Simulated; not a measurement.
# HfS2 under changes of volume

One of the cells (23.157 Å³/atom); the others are scaled copies at fixed shape and fractional positions:

```
Hf S
1.0
     3.63966    0.00000    0.00000
    -1.81983    3.15204    0.00000
     0.00000    0.00000    6.05556
Hf S
1 2
Direct
  0.00000 0.00000 0.00000
  0.33333 0.66667 0.23605
  0.66667 0.33333 0.76395
```

The cell is a database's computed one.

| Property | Result |
| --- | --- |
| Program | unnamed code |
| Functional | PBE |
| Potentials or basis | built-in PAW |
| Cutoff | 420 eV (not typed: the program's choice for these potentials) |
| k mesh | 8 × 8 × 5 |
| Occupations | fermi-dirac, width 0.05 eV |
| Spin | no spin polarisation |

```csv
volume (Å³/atom),energy over the lowest point (meV/atom),pressure (GPa),gap on the mesh (eV),largest force (eV/Å)
21.768,?,?,?,?
22.231,25.50,6.2,1.15,0.747
22.694,10.94,3.9,1.18,0.472
23.157,2.64,1.9,1.20,0.216
23.620,0.00,0.0,1.22,0.022
24.084,2.50,-1.7,1.24,0.244
24.547,9.64,-3.2,1.26,0.451
```

Q: What does the run at 21.768 Å³/atom give?

A: Energy over the lowest point 46.95 meV/atom; pressure 8.7 GPa; gap on the mesh 1.12 eV; largest force 1.043 eV/Å.

Worked out: A Birch-Murnaghan fit of order 3 (a polynomial in V^(-2/3)) to the other rows has its minimum at 23.62 Å³/atom with B0 = V·E''(V) = 90 GPa and B' = 4.1 at fixed shape and positions, which overstates the stiffness. It gives 46.98 meV/atom at 21.768 Å³/atom, against the run's 46.95, and -dE/dV = 8.7 GPa, against 8.7. A straight line through the other rows of the gap, of slope 1.08 eV per unit of ln V, extrapolates to 1.13 eV, against the run's 1.12.

Energies are extrapolated to zero smearing.

Caveats: odd divisions of the mesh miss points on the zone boundary, where band edges often lie, so the gap on the mesh can be too wide; spin-orbit coupling is left out, which moves the levels of the heavy elements; this functional lacks dispersion, which binds the layers, so the pressure and a relaxed spacing across them are unreliable; forces of over 1 eV/Å show positions far from the minimum, so gaps and moduli don't describe the material at rest (some runs).

A mesh can miss the band edges.

Timing: 7 timed runs behind this (PBE single point; inputs of 3 atoms) took 2.1 to 3.4 s of wall time each (median 2.4 s), on one thread of Intel Xeon at 2.3 GHz. Launch command: `dft run input.yaml --threads 1 --pin off --max-ram 3584MiB --backend cpu --events-out ev --progress --plain --runs-dir out`. The hosts were shared with other jobs. The program was a development build.
